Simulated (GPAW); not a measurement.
Write an ASE script for GPAW 26.7.0 that does the following.

```
Task                : relaxation of cell and atoms
Functional          : RPBE
Potentials or basis : the program's PAW data sets (release 1.2.1) made for this functional
Cutoff              : 600 eV
Basis               : pw
k mesh              : 6 × 6 × 3
Occupations         : fermi-dirac, width 0.05 eV
Spin                : no spin polarisation
Maxiter             : 150
Optimizer           : BFGS
Fmax                : 0.02 eV/Å
Max steps           : 60
Convergence         : density=1e-05 forces=0.0001
```

The structure of Ge lies in Ge.xyz:

```xyz
4
Lattice="3.9975858431 0.0000000000 0.0000000000 -1.9987929216 3.4620108940 0.0000000000 0.0000000000 0.0000000000 6.5993779500" Properties=species:S:1:pos:R:3 pbc="T T T"
Ge    -0.0000000002      2.3080072628      6.1842688277
Ge     1.9987929217      1.1540036312      2.8845798527
Ge    -0.0000000002      2.3080072628      3.7147980973
Ge     1.9987929217      1.1540036312      0.4151091223
```

This isn't the form of Ge at room conditions, which is diamond.

These files were run (other wordings do the same):

run.py

```python
from ase.filters import FrechetCellFilter
from ase.io import read, write
from ase.optimize import BFGS
from gpaw import GPAW, PW

atoms = read('Ge.xyz')

calc = GPAW(mode=PW(600),
            xc='RPBE',
            kpts={'size': (6, 6, 3), 'gamma': True},
            occupations={'name': 'fermi-dirac', 'width': 0.05},
            nbands=18,
            convergence={'density': 1e-05, 'forces': 0.0001},
            maxiter=150,
            txt='gpaw.txt')
atoms.calc = calc
opt = BFGS(FrechetCellFilter(atoms), trajectory='relax.traj', logfile='-')
done = opt.run(fmax=0.02, steps=60)
calc.write('gs.gpw')
write('result.traj', atoms)
print('Converged:', done)
print('Cell:', atoms.cell.cellpar().round(4))
print('Volume:', round(atoms.get_volume(), 4))
print(atoms.get_scaled_positions().round(5))
```

Potentials or basis: the program's PAW data sets (release 1.2.1) made for this functional, pw.

Command:

```console
$ OMP_NUM_THREADS=1 python run.py
```

Results of the run:

```json
{
 "Relaxed volume": "24.69 Å³/atom",
 "Relaxed cell": "a = 4.107 Å, b = 4.107 Å, c = 6.762 Å, α = 90.00°, β = 90.00°, γ = 120.00°",
 "Space group after relaxing (to 0.05 Å)": "P6_3/mmc (No. 194)",
 "Energy gained by relaxing": "28.1 meV/atom",
 "Ionic steps": "5",
 "Pressure after relaxing": "0.0 GPa",
 "Largest force after relaxing": "0.007 eV/Å",
 "Band gap on the k mesh": "0.23 eV, direct"
}
```

Caveat: the real-space grid changes only in steps as the cell moves; an odd mesh through Γ misses points on the zone boundary, where band edges often lie.

Run time: 60 s on 1 thread of Arm Neoverse V2, with other jobs on the host, peak memory 0.2 GiB.
